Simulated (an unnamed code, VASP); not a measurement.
# Cross-check of H2PtO2 between VASP and the unnamed code, part 2 of 2

Wanted: the spread between two codes on one cell, functional and k mesh. The cell is taken from a series of runs on this material, whose earlier steps may have relaxed, scaled, displaced or heated it; both programs get it as it stands.

VASP 6.6.1 and the unnamed code.

So far: Starting point; VASP: single point, PBE, spin-orbit coupling.

**3. The unnamed code: single point, PBE, spin-orbit coupling**

Level of this step: the unnamed code beside VASP: Kohn-Sham DFT, plane waves, PBE, spin-orbit coupling (unnamed code).

The unnamed code runs on its fully relativistic PAW (standard-fr) files.

The same cell, functional and mesh now go to the unnamed code, which takes its cutoff from its data sets.

Input file input.yaml:

```yaml
crystal:
  lattice:
    - [3.1442690288, 0.0042805656, 0.0]
    - [1.5725489115, 3.8298332033, 0.0]
    - [0.0, 0.0, 17.23]
  atoms:
    - { symbol: Pt, position: [0.6685433378, 0.6657800621, 0.5000008613] }
    - { symbol: O, position: [0.2576240553, -0.511732955, 0.4353735593] }
    - { symbol: O, position: [0.079458449, 0.8432966054, 0.5646264407] }
    - { symbol: H, position: [0.3873524231, 0.2294519382, 0.4378872011] }
    - { symbol: H, position: [-0.0502743952, 1.1021106293, 0.5621139075] }
kpoints:
  mp_grid: { grid: [9, 7, 1] }
scf:
  occupations: { method: fixed }
hamiltonian:
  xc: pbe
  pseudopotentials: { kind: paw_fr }
magnetization:
  noncollinear: true
  spin_orbit: true
output:
  optics:
    e_range: [0, 12]
    de: 0.05
    sigma: 0.15
    nscf_kmesh: { grid: [14, 10, 1] }
    bands: { spectra_wanted_up_to: 12 }
```

On the command line:

```sh
$ dft run input.yaml --threads 4 --pin off --max-ram 8192MiB --backend cpu --events-out ev --progress --plain --runs-dir out
```

Numbers of over 12 decimals in the logs are rounded to 6 here.

What it wrote:

```text
Warning: the atoms were moved onto the symmetric positions of the space group found under crystal.symmetry.tolerance 1.0e-5 (fractional; no operation is sought that the atoms, as they stand in a round, miss by more than twice it, and no atom is moved by as much as it), and the run uses the moved positions. Before a round's move an operation carried an atom to 2.23e-5 Å from where it should land, the largest such dist [...]
Engine: dft, x86_64-unknown-linux-gnu
Pseudopotentials: kind: paw_fr
Pseudopotential: Pt, paw_fr, valence charge 18, recommended cutoff 420 eV (normal), Pt.paw#standard-fr
Pseudopotential: O, paw_fr, valence charge 6, recommended cutoff 420 eV (normal), O.paw#standard-fr
Pseudopotential: H, paw_fr, valence charge 1, recommended cutoff 420 eV (normal), H.paw#standard-fr
Functional definition: PBE
  parameter kappa = 0.804
  parameter beta = 0.066725
  exchange = pbe_x(kappa = kappa, mu = beta*pi^2/3)
  correlation = pbe_c(beta = beta)
non-collinear run that drives no moment, with spin-orbit: no starting moment large enough to seed its density (crystal.atoms[].spin), no starting occupations that ask for one, no magnetisation constraint and no magnetic field, so the semilocal B_xc is pinned to zero
Crystal: 5 atoms, lattice volume = 207.368 Å³
Basis set: ecut = 420 eV, 4037 PW (Γ)
Bands: 42, of which v1, the nominal top of the filled ones, is band 32 counted from 1 (31 counted from 0)
Symmetry: 2 space group operations + 2 with time reversal
Magnetic group: BNS 2.5 (UNI 5), of the structure as read, at distance tolerance 5.9e-5 Å
k-points: 32 of 63
Projection manifold: j_resolved (fully-relativistic pseudo-atomic orbitals)
Non-local potential: Pt, projectors of the file, l = 0: 3, l = 1: 4, l = 2: 4, l = 3: 2
Non-local potential: O, projectors of the file, l = 0: 2, l = 1: 4, l = 2: 2
Non-local potential: H, projectors of the file, l = 0: 2, l = 1: 2
PAW form: soft (Blöchl's): semilocal exchange-correlation on the pseudo side does not see the compensation charge
PAW one-centre angular grid: Pt, 590 points (default); XC on 64 Gauss nodes
PAW one-centre angular grid: O, 110 points (default); XC on 64 Gauss nodes
PAW one-centre angular grid: H, 110 points (default); XC on 64 Gauss nodes
Initial density: superposition of atomic densities (neutral atoms: chi_scale 0, normalization atom)
Initial wavefunctions: pseudopotential atomic-orbital guess
Functional: x = pbe(κ = 0.804, μ = 0.219515), c = pbe(β = 0.066725)
SCF iter   1: F=—  HF=-13725.521929 eV  |F-HF|=—  |Δ(HF+E_count)|=         —  Δρ=8.31e-2  dr2=1.28e1  dr2_m=0.00e0 (ungated)  ethr=3.10e-3  |M|=0.00e0 ∫|m|=0.00e0 μB  |m|>n=0.0e0 m-floor=0.0e0 τ_xc=0.0e0  β_m=0.30  ⟨swp⟩=5.0  Hψ=2704  notcnv=0  defer=190
preconditioner: auto → Resta (q_TF=auto, 1.998 Å⁻¹)  ε∞=1.9  [insulator: Δε(μ)=2.302 eV  Ē_g=13.451 eV  n_scr=24 (ndim 8)  ℏωp=12.6 eV  f_vac=0.707  ε∞_Penn≈1.9  vacuum switching on, ρ_ref=1.3e-2 e/Å³]
spin=Noncollinear: Resta preconditioning applied to the charge; magnetization (m_x, m_y, m_z) channels mix plain (no charge-response kernel on spin).
SCF iter   2: F=—  HF=-13722.572872 eV  |F-HF|=—  |Δ(HF+E_count)|=    2.95e0  Δρ=3.30e-2  dr2=7.98e-1  dr2_m=0.00e0 (ungated)  ethr=3.10e-3  |M|=0.00e0 ∫|m|=0.00e0 μB  |m|>n=0.0e0 m-floor=0.0e0 τ_xc=0.0e0  β_m=0.32  ⟨swp⟩=4.0  Hψ=1820  notcnv=0  defer=192
SCF iter   3: F=—  HF=-13722.453593 eV  |F-HF|=—  |Δ(HF+E_count)|=   1.19e-1  Δρ=2.11e-2  dr2=2.96e-1  dr2_m=0.00e0 (ungated)  ethr=2.49e-3  |M|=0.00e0 ∫|m|=0.00e0 μB  |m|>n=0.0e0 m-floor=0.0e0 τ_xc=0.0e0  β_m=0.58  ⟨swp⟩=1.2  Hψ=806  notcnv=0  defer=182
SCF iter   4: F=—  HF=-13722.402348 eV  |F-HF|=—  |Δ(HF+E_count)|=   5.12e-2  Δρ=1.57e-3  dr2=3.98e-3  dr2_m=0.00e0 (ungated)  ethr=9.25e-4  |M|=0.00e0 ∫|m|=0.00e0 μB  |m|>n=0.0e0 m-floor=0.0e0 τ_xc=0.0e0  β_m=0.61  ⟨swp⟩=3.0  Hψ=1154  notcnv=0  defer=192
SCF iter   5: F=—  HF=-13722.402296 eV  |F-HF|=—  |Δ(HF+E_count)|=   5.24e-5  Δρ=5.09e-4  dr2=3.33e-4  dr2_m=0.00e0 (ungated)  ethr=1.24e-5  |M|=0.00e0 ∫|m|=0.00e0 μB  |m|>n=0.0e0 m-floor=0.0e0 τ_xc=0.0e0  β_m=0.71  ⟨swp⟩=3.1  Hψ=1023  notcnv=0  defer=192
SCF iter   6: F=—  HF=-13722.402444 eV  |F-HF|=—  |Δ(HF+E_count)|=   1.48e-4  Δρ=9.14e-5  dr2=1.07e-5  dr2_m=0.00e0 (ungated)  ethr=1.04e-6  |M|=0.00e0 ∫|m|=0.00e0 μB  |m|>n=0.0e0 m-floor=0.0e0 τ_xc=0.0e0  β_m=0.81  ⟨swp⟩=2.3  Hψ=1037  notcnv=0  defer=192
SCF iter   7: F=—  HF=-13722.402455 eV  |F-HF|=—  |Δ(HF+E_count)|=   1.03e-5  Δρ=2.29e-5  dr2=7.38e-7  dr2_m=0.00e0 (ungated)  ethr=3.35e-8  |M|=0.00e0 ∫|m|=0.00e0 μB  |m|>n=0.0e0 m-floor=0.0e0 τ_xc=0.0e0  β_m=0.84  ⟨swp⟩=2.0  Hψ=925  notcnv=0  defer=192
SCF iter   8: F=—  HF=-13722.402480 eV  |F-HF|=—  |Δ(HF+E_count)|=   2.53e-5  Δρ=4.48e-6  dr2=3.11e-8  dr2_m=0.00e0 (ungated)  ethr=2.31e-9  |M|=0.00e0 ∫|m|=0.00e0 μB  |m|>n=0.0e0 m-floor=0.0e0 τ_xc=0.0e0  β_m=0.84  ⟨swp⟩=2.1  Hψ=1047  notcnv=0  defer=190
SCF iter   9: F=—  HF=-13722.402480 eV  |F-HF|=—  |Δ(HF+E_count)|=   1.10e-8  Δρ=5.80e-7  dr2=5.50e-10  dr2_m=0.00e0 (ungated)  ethr=9.71e-11  |M|=0.00e0 ∫|m|=0.00e0 μB  |m|>n=0.0e0 m-floor=0.0e0 τ_xc=0.0e0  β_m=0.92  ⟨swp⟩=2.4  Hψ=1083  notcnv=0  defer=190
SCF iter  10: F=—  HF=-13722.402480 eV  |F-HF|=—  |Δ(HF+E_count)|=   1.54e-9  Δρ=8.40e-8  dr2=1.05e-11  dr2_m=0.00e0 (ungated)  ethr=1.72e-12  |M|=0.00e0 ∫|m|=0.00e0 μB  |m|>n=0.0e0 m-floor=0.0e0 τ_xc=0.0e0  β_m=0.95  ⟨swp⟩=2.1  Hψ=999  notcnv=0  defer=190
SCF iter  11: F=-13722.402480 eV  HF=-13722.402480 eV  |F-HF|=1.82e-11  |Δ(HF+E_count)|=  1.27e-11  Δρ=6.88e-8  dr2=9.55e-12  dr2_m=0.00e0 (ungated)  ethr=1.00e-12  |M|=0.00e0 ∫|m|=0.00e0 μB  |m|>n=0.0e0 m-floor=0.0e0 τ_xc=0.0e0  ⟨swp⟩=19.0  Hψ=3826  notcnv=0
SCF 1 converged in 11 iterations: F = -13722.402480 eV  dr2 = 9.55e-12
  greatest PAW one-centre occupation: 1.000 electrons in one spin orbital (limit 2), on the Pt atom at site 0 (counted from 0), in its partial waves of l = 0
NSCF: frozen V_eff on 72 k-points
output.optics: what the bands over the 84 summed would add to eps1, eps2 and the energy-loss function is held between a lower and an upper bound (11 Lanczos steps). eps1, eps2 and their loss function (loss_summed_bands) are given on every row as the summed bands alone make them. Along an axis, on a row where the two bounds hold the loss function to about 1 % of the greater of itself and 0.5 % of |1/eps|, its cell (loss_completed) is given, with the completed eps1 and eps2 that it is formed of (a cell that is left empty reads nan in the table and null in the record). The two bounds hold it so along every axis on all 241 rows up to 12.000 eV. [rest of the remark cut]
SCF converged after 11 iterations
Magnetization: |M| = 0.0000 μB,  M = (+0.0000, +0.0000, +0.0000) μB
Absolute magnetization: 0.0000 μB (∫|m|)
  site 0: m = (+0.0000, +0.0000, +0.0000) μB, |m| = 0.0000 μB  (R = 0.84 Å)
  site 1: m = (+0.0000, +0.0000, +0.0000) μB, |m| = 0.0000 μB  (R = 0.41 Å)
  site 2: m = (+0.0000, +0.0000, +0.0000) μB, |m| = 0.0000 μB  (R = 0.41 Å)
  site 3: m = (+0.0000, +0.0000, +0.0000) μB, |m| = 0.0000 μB  (R = 0.41 Å)
  site 4: m = (+0.0000, +0.0000, +0.0000) μB, |m| = 0.0000 μB  (R = 0.41 Å)
Free energy (F): -13722.402480 eV
Harris-Foulkes:  -13722.402480 eV  (|F-HF|=1.82e-11)
Internal energy: -13722.402480 eV  (E = F + TS)
E sigma→0 (E₀):  -13722.402480 eV
Fermi energy:    -2.703891 eV
--- Per-component energies (eV) ---
  E_band       = -755.809657
  E_kinetic    = 1012.371986
  E_local      = -18451.112339  (includes V_loc(G=0)·N_el)
  E_nonlocal   = 288.950662
  E_hartree    = 8630.551108
  E_xc         = -424.301304
  E_vxc        = -510.235766  (∫ρ·V_xc dr)
  E_paw        = -9797.991619  (= ΣΔE_a)
  E_vpaw       = -356.889046  (= ΣTr[D̂ρ^β])
  E_aug_tail   = 0.002723  (compensation charges beyond the density's cutoff)
  E_ewald      = 5019.126304
  E_smearing   = -0.000000  (= −TS)
  E_closure    = 0.000000  (closes the sum)
  Σ components = -13722.402480   (vs F -13722.402480, Δ=0.00e0)
--- Band table (eV; the first three rows and the last of 32) ---
  k-point 0: bands = [... 28 lower, -3.8867, -3.8867, -2.8087, -2.8087, 0.5022, 0.5022, 0.7155, 0.7155, ... 6 higher]
  k-point 1: bands = [... 28 lower, -3.8085, -3.8085, -2.8300, -2.8300, 0.3641, 0.3641, 0.6415, 0.6415, ... 6 higher]
  k-point 2: bands = [... 28 lower, -3.6347, -3.6347, -2.8078, -2.8078, 0.5399, 0.5399, 0.6840, 0.6840, ... 6 higher]
  k-point 31: bands = [... 28 lower, -3.4398, -3.4398, -3.0615, -3.0615, -0.3160, -0.3160, 2.0722, 2.0722, ... 6 higher]
```

The job ended after 2.5 min (4 threads of Intel Xeon Platinum 8375C at 2.90GHz (Ice Lake), shared host; peak memory 3.3 GiB).

**4. Differences**

Known differences besides the potentials themselves: spin-orbit coupling enters by fully relativistic files in the unnamed code and inside the spheres in VASP; fixed occupations in the unnamed code, narrow Gaussian smearing in VASP; the data sets hold 32 valence electrons in the unnamed code (on its fully relativistic PAW (standard-fr) files) and 24 in VASP; the cutoff is 420 eV in the unnamed code and 520 eV in VASP. Total energies have different zeros and are not compared.

Both answers:

```tsv
quantity	unnamed code	VASP	difference
gap on the k mesh (eV)	2.226	2.169	+0.057
```

A gap on the mesh is an upper bound, since the band edges may lie between its points. Where the cell holds vacuum, a pressure given here is an average over it and none of the material.

**5. Summary of results**

```
difference in gap on the k mesh (single point, PBE, spin-orbit coupling) : 0.057 eV
```

The difference in gap on the k mesh is 0.057 eV (single point, PBE, spin-orbit coupling), within the 0.08 eV picked in this series as the mark of a large difference. The data sets hold unlike numbers of valence electrons (32 in the unnamed code and 24 in VASP), so part of the differences may come from the potentials. How closely two codes agree says nothing of how well the functional describes the real material.

[Lines on the potential files, build, host, timing and source positions are cut from VASP's logs without a mark.]

[Logs are printed without paths, hosts, clocks, repeated set-up lines and the standing remarks that a program may print on its own settings, such as how far it seeks lower states.]

[Hosts, paths, dates, database ids (printed as entryN), source tags and the programs' standing remarks are cut or masked in the printed files.]

[VASP runs that did not converge can be left out without a line of their own.]
